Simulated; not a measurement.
## TiPd under changes of volume

One of the cells (15.313 Å³/atom); the others are scaled copies at fixed shape and fractional positions:

```
Pd Ti
1.0
     2.81471    0.00000    0.00000
     0.00000    2.81471    0.00000
     0.00000    0.00000    3.86576
Pd Ti
1 1
Direct
  0.50000 0.50000 0.50000
  0.00000 0.00000 0.00000
```

The cell comes from a database or a generator and needn't be the stable form of this composition.

* Program: an electronic-structure code
* Functional: HSE06
* Potentials or basis: built-in PAW
* Cutoff: 420 eV (not typed: the program's choice for these potentials)
* k mesh: 6 × 6 × 4
* Occupations: fermi-dirac, width 0.05 eV
* Spin: no spin polarisation

```tsv
volume (Å³/atom)	energy over the lowest point (meV/atom)	pressure (GPa)
14.395	?	?
14.701	9.53	6.4
15.007	1.33	2.5
15.313	0.00	-1.0
15.620	4.81	-4.1
15.926	15.30	-6.9
16.232	30.91	-9.4
```

Task: What does the run at 14.395 Å³/atom give?

Result: Energy over the lowest point 25.65 meV/atom; pressure 10.8 GPa.

Worked out: A Birch-Murnaghan fit of order 3 (a polynomial in V^(-2/3)) to the other rows has its minimum at 15.22 Å³/atom with B0 = V·E''(V) = 166 GPa and B' = 3.7 at fixed shape and positions, which overstates the stiffness. It gives 25.19 meV/atom at 14.395 Å³/atom, against the run's 25.65, and -dE/dV = 10.3 GPa, against 10.8.

Energies are extrapolated to zero smearing.

Caveats: all runs use coarse meshes; the PAW data sets come from PBE, with cores solved anew for the run's functional, which leaves a small shift of forces and pressure; the thresholds are loose for stress.

Time and hardware: 7 timed runs behind this (HSE06 single point; inputs of 2 atoms) took 10 to 12 s of wall time each (median 11 s), on one NVIDIA H100 GPU, with 2 threads of AMD EPYC 7R13 (Zen 3). The hosts were shared, so the times are rough. The program was a development build.
